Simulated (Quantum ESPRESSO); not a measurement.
The system is GaAs.

```xyz
4
Lattice="3.9936 0.0000 0.0000 -1.9968 3.4586 0.0000 0.0000 0.0000 6.5861" Properties=species:S:1:pos:R:3 pbc="T T T"
As    1.9968    1.1529    5.7564
As    0.0000    2.3057    2.4633
Ga    1.9968    1.1529    3.2929
Ga    0.0000    2.3057    6.5860
```

Measurements of this composition are mostly on another form, of space group No. 216.

- Program: Quantum ESPRESSO 7.5
- Task: single point
- Functional: PBE
- Potentials or basis: SSSP 1.3 efficiency PBE
- Cutoff: 952 eV
- Density cutoff: 7619 eV
- k mesh: 8 × 8 × 4
- Occupations: fermi-dirac, width 0.05 eV
- Spin: no spin polarisation

On this cell: pressure 2.8 GPa; largest force 0.015 eV/Å; band gap on the k mesh 0.48 eV, direct.

The same run follows on a disturbed copy (atoms moved at random, drawn with an rms of 0.05 Å):

```
As Ga
1.0
     3.99359    0.00000    0.00000
    -1.99680    3.45855    0.00000
     0.00000    0.00000    6.58611
As Ga
2 2
Direct
  0.66864 0.34380 0.87142
  0.31876 0.66348 0.37364
  0.67061 0.33111 0.49952
  0.33637 0.66425 0.00664
```

Task: What changes?

Result: The energy moves by +13.1 meV/atom; pressure 2.9 GPa; largest force 0.724 eV/Å; band gap on the k mesh 0.34 eV, direct.

Forces on the atoms (eV/Å):
```
As   0.289 -0.377  0.307
As   0.685  0.088  0.201
Ga  -0.670 -0.061  0.049
Ga  -0.304  0.350 -0.557
```

Stress tensor (GPa, compression positive):
```
 3.13  0.58 -0.99
 0.58  1.93  0.28
-0.99  0.28  3.70
```

A k mesh can miss the band edges.

Run times: of two timed runs behind this (PBE single point; inputs of 4 atoms), the shorter took 73 s of wall time and the longer 5.7 min, on 2 MPI ranks of Arm Neoverse V2. Launch command: `OMP_NUM_THREADS=1 mpirun -n 2 pw.x -nk 2 -in pw.in > pw.out`. The hosts were shared with other jobs.
